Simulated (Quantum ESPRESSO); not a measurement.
# PtSeS under changes of volume

One of the cells (21.242 Å³/atom); the others are scaled copies at fixed shape and fractional positions:

```
CELL_PARAMETERS angstrom
3.68248 0.00000 0.00000
-1.84124 3.18912 0.00000
0.00000 0.00000 5.42638
ATOMIC_POSITIONS crystal
Pt 0.33333 0.66667 0.00807
Se 0.00000 0.00000 0.76167
S 0.66667 0.33333 0.23026
```

The cell comes from a database or a generator and needn't be the stable form of this composition.

```yaml
Program: Quantum ESPRESSO 7.5
Functional: PBE
Potentials_or_basis: SSSP 1.3 efficiency PBE
Cutoff: 748 eV
Density_cutoff: 5987 eV
k_mesh: 8 × 8 × 5
Occupations: fermi-dirac, width 0.05 eV
Spin: no spin polarisation
```

```csv
volume (Å³/atom),energy over the lowest point (meV/atom),pressure (GPa),gap on the mesh (eV)
19.968,?,?,?
20.393,9.04,4.3,0.59
20.817,1.20,1.6,0.56
21.242,0.00,-0.8,0.54
21.667,4.71,-2.9,0.51
22.092,14.64,-4.7,0.49
22.517,29.22,-6.4,0.47
```

Problem. What does the run at 19.968 Å³/atom give?

Solution. Energy over the lowest point 24.36 meV/atom; pressure 7.2 GPa; gap on the mesh 0.62 eV.

Worked out: A Birch-Murnaghan fit of order 3 (a polynomial in V^(-2/3)) to the other rows has its minimum at 21.11 Å³/atom with B0 = V·E''(V) = 115 GPa and B' = 5.0 at fixed shape and positions, which overstates the stiffness. It gives 24.41 meV/atom at 19.968 Å³/atom, against the run's 24.36, and -dE/dV = 7.3 GPa, against 7.2. A straight line through the other rows of the gap, of slope -1.21 eV per unit of ln V, extrapolates to 0.61 eV, against the run's 0.62.

Energies are extrapolated to zero smearing.

Caveats: spin-orbit coupling is left out, which moves the levels of the heavy elements; an odd mesh through Γ misses points on the zone boundary, where band edges often lie; this functional lacks dispersion, which binds the layers, so the pressure and a relaxed spacing across them are unreliable (some runs).

Run times: 7 timed runs behind this (PBE single point; inputs of 3 atoms) took 18 to 21 s of wall time each (median 19 s), on 2 MPI ranks of AMD EPYC 9R45 (Zen 5). Launch command: `OMP_NUM_THREADS=1 mpirun -n 2 pw.x -nk 2 -in pw.in > pw.out`. The hosts were shared with other jobs.
